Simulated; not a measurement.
The system is CuNi.

```
Cu Ni
1.0
     1.23899    0.71533    4.07152
    -1.23899    0.71533    4.07152
     0.00000   -1.43066    4.07152
Cu Ni
1 1
Direct
  0.00000 0.00000 0.00000
  0.50000 0.50000 0.50000
```

The cell comes from a database or a generator and needn't be the stable form of this composition.

Base run:

- Program: an electronic-structure code
- Functional: LDA
- Potentials or basis: all-electron LAPW, scalar-relativistic
- Cutoff: 317 eV (chosen from the basis error)
- Basis error allowed: 0.001 eV/atom
- k mesh: 12 × 12 × 12
- Occupations: fermi-dirac, width 0.05 eV
- Spin: collinear spin, ferromagnetic start
- Starting moments: [0.6, 1.0] μB

Its results: pressure -8.6 GPa; net moment 0.00 μB per cell.

Q: The run is repeated on the same cell with these changes: functional from LDA to PBE. What comes out?

A: Pressure 8.4 GPa; net moment 0.00 μB per cell.

PBE binds less tightly than LDA, so the same cell stands under more pressure.

Caveats: the starting moments weren't kept.

Wall time of the runs with 2 atoms in the input: LDA band structure, 88 s; PBE band structure, 92 s. They ran on 2 threads of Intel Xeon at 2.7 GHz. Each time covers all that its run computed. The hosts were shared, so the times are rough. The program was a development build.
